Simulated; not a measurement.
A run of the program is set up as follows.

input.yaml

```yaml
crystal:
  lattice:
    - [3.196, 0.0, 0.0]
    - [0.0, 3.196, 0.0]
    - [0.0, 0.0, 3.196]
  atoms:
    - { symbol: In, position: [0.5, 0.5, 0.5] }
    - { symbol: Rh, position: [0.0, 0.0, 0.0] }
hamiltonian:
  xc: pbesol
  pseudopotentials: { kind: paw }
kpoints:
  mp_grid: { grid: [8, 8, 8] }
scf:
  occupations: { method: fermi_dirac, width: 0.05 }
output:
  forces: true
  stress: true
  eigenvalues: true
```

Potentials or basis: built-in PAW.

Run with:

```console
$ dft run input.yaml --threads 2 --pin off --max-ram 5632MiB --backend cpu --events-out ev --progress --plain --runs-dir out
```

Question: What does it give for the band gap on the k mesh?

Answer: None (metal or under the smearing width).

Question: Predict the pressure.

Answer: -1.2 GPa.

Caveat: the PAW data sets come from PBE, with cores solved anew for the run's functional, which leaves a small shift of forces and pressure.
